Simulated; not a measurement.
Settings compared: CoCu2SnSe4

The command:

```bash
dft run input.yaml --threads 1 --pin off --max-ram 2560MiB --backend cpu --events-out ev --progress --plain --runs-dir out
```

input.yaml:

```yaml
crystal:
  lattice:
    - [0.0, 5.66654, 0.0]
    - [5.66654, 0.0, 0.0]
    - [2.83327, 2.83327, -5.656242]
  atoms:
    - { symbol: Co, position: [0.0, 0.0, 0.0] }
    - { symbol: Se, position: [0.3702, 0.3702, 0.7384] }
    - { symbol: Se, position: [0.6298, 0.1086, 0.2616] }
    - { symbol: Se, position: [0.8914, 0.8914, 0.7384] }
    - { symbol: Se, position: [0.1086, 0.6298, 0.2616] }
    - { symbol: Sn, position: [0.5, 0.5, 0.0] }
    - { symbol: Cu, position: [0.75, 0.25, 0.5] }
    - { symbol: Cu, position: [0.25, 0.75, 0.5] }
  symmetry: { tolerance: 0.0003 }
kpoints:
  mp_grid: { grid: [4, 4, 4], shift: [0, 0, 0] }
magnetization:
  spin_polarized: false
scf:
  occupations: { method: fermi_dirac, width: 0.0908 }
hamiltonian:
  pseudopotentials: { kind: paw }
  xc: pbe
basis:
  ecutwfc: 420
output:
  forces: true
  stress: true
  eigenvalues: true
```

Origin of the cell: a database entry, scaled a little.

Output of this run (shortened):

```
Pseudopotentials: kind: paw
Pseudopotential: Co, paw, valence charge 17, recommended cutoff 420 eV (normal), Co.paw
Pseudopotential: Se, paw, valence charge 16, recommended cutoff 420 eV (normal), Se.paw
Pseudopotential: Sn, paw, valence charge 14, recommended cutoff 420 eV (normal), Sn.paw
Pseudopotential: Cu, paw, valence charge 19, recommended cutoff 420 eV (normal), Cu.paw
Functional definition: PBE
  exchange = pbe_x(kappa = kappa, mu = beta*pi^2/3)
  correlation = pbe_c(beta = beta)
Crystal: 8 atoms, lattice volume = 181.620 Å³
Basis set: ecut = 420 eV, 3571 PW (Γ), exchange–correlation on 80×80×96 points (8 copies of the dense FFT grid, shifted against one another)
Bands: 80, of which v1, the nominal top of the filled ones, is band 67 counted from 1 (66 counted from 0)
Symmetry: 8 space group operations
[… 10 lines left out …]
Initial density: superposition of atomic densities (neutral atoms: chi_scale 0, normalization atom), corrected by the library's trained network
Functional: x = pbe(κ = 0.804, μ = 0.219515), c = pbe(β = 0.066725)
SCF iter   1: F=—  HF=-46278.240015 eV  Δρ=2.73e-3  dr2=1.03e-2  defer=11
SCF iter   2: F=—  HF=-46278.240136 eV  Δρ=1.43e-3  dr2=2.20e-3  defer=19
SCF iter   3: F=—  HF=-46278.240224 eV  Δρ=1.53e-3  dr2=1.74e-3  defer=19
SCF iter   4: F=—  HF=-46278.239951 eV  Δρ=4.05e-4  dr2=2.28e-4  defer=19
SCF iter   5: F=—  HF=-46278.239982 eV  Δρ=9.07e-5  dr2=5.58e-6  defer=19
SCF iter   6: F=—  HF=-46278.240013 eV  Δρ=7.77e-5  dr2=1.02e-5  defer=19
SCF iter   7: F=—  HF=-46278.240013 eV  Δρ=1.70e-5  dr2=4.70e-7  defer=19
SCF iter   8: F=-46278.240013 eV  HF=-46278.240013 eV  Δρ=5.68e-6  dr2=5.44e-8
SCF 1 converged in 8 iterations: F = -46278.240013 eV  dr2 = 5.44e-8
SCF converged after 8 iterations
Free energy (F): -46278.240013 eV
Harris-Foulkes:  -46278.240013 eV  (|F-HF|=4.02e-8)
Internal energy: -46278.020101 eV  (E = F + TS)
E sigma→0 (E₀):  -46278.130057 eV
Entropy (-TS):   -0.219912 eV (-27.489 meV/atom)
Fermi energy:    9.034234 eV
--- Per-component energies (eV) ---
  E_band       = -3017.613241
  E_kinetic    = 1709.384207
  E_local      = -26093.335717  (includes V_loc(G=0)·N_el)
  E_nonlocal   = -1156.027864
  E_hartree    = 12172.611541
  E_xc         = -1131.364737
  E_vxc        = -917.094406  (∫ρ·V_xc dr)
  E_paw        = -16641.803703  (= ΣΔE_a)
  E_vpaw       = -905.766682  (= ΣTr[D̂ρ^β])
  E_aug_tail   = -0.001630  (compensation charges beyond the density's cutoff)
  E_ewald      = -15137.482198
  E_smearing   = -0.219912  (= −TS)
  Σ components = -46278.240013   (vs F -46278.240013, Δ=0.00e0)
--- Forces (eV/Å), atoms counted from 1 ---
  atom   1  Co     0.000000     0.000000    -0.000000
  atom   2  Se    -0.840946    -0.840946    -0.002425
  atom   3  Se    -0.840946     0.840946     0.002425
  atom   4  Se     0.840946     0.840946    -0.002425
  atom   5  Se     0.840946    -0.840946     0.002425
  atom   6  Sn     0.000000     0.000000     0.000000
  atom   7  Cu    -0.000000     0.000000     0.000000
  atom   8  Cu    -0.000000     0.000000     0.000000
  max |Σ_I F_I| component: 1.74e-16 eV/Å
--- Stress (GPa, compression-positive) ---
        0.502766      -0.000000      -0.000000
       -0.000000       0.502766      -0.000000
       -0.000000      -0.000000       0.074282
  P = ⅓ Tr σ = 0.3599 GPa (3.599 kbar)
```

The same input was run again with these changes:

1. `kpoints.mp_grid.grid` [4, 4, 4] → [1, 1, 1]
2. `kpoints.mp_grid.grid` [4, 4, 4] → [6, 6, 6]
3. `kpoints.mp_grid.grid` [4, 4, 4] → [2, 2, 2]; `magnetization` { spin_polarized: false } → { spin_polarized: true } (starts: flip); typed moments: none
4. `scf.convergence.dr2_threshold` default → 0.0; `scf.max_iter` default → 100

```csv
run,end,SCF iterations,P (GPa),max force component (eV/Å),moment (μB),ΔE(σ→0) (meV/atom)
base,converged,8,0.36,0.841,–,0
1,converged,13,1.98,1.961,–,22.29
2,converged,9,0.38,0.838,–,0.42
3,converged,22,1.64,0.488,2.51,-56.25
4,input refused,0,–,–,–,–
```

Energies are compared only where functional, datasets, charge and starting cell are the same.

Not properties of the system: run 1 (too coarse or loose: `kpoints.mp_grid.grid` = [1, 1, 1]), run 3 (too coarse or loose: `kpoints.mp_grid.grid` = [2, 2, 2]).

Caveats of the base run: no spin polarisation, so a magnetic state may lie lower; the k mesh is coarse if the cell is a metal.

Run 3: one start, so the magnetic state may not be the lowest; spin is on but no moment was typed.

The base run took 16 s of wall time on 1 CPU thread(s) of a shared host, from the program's own first density.
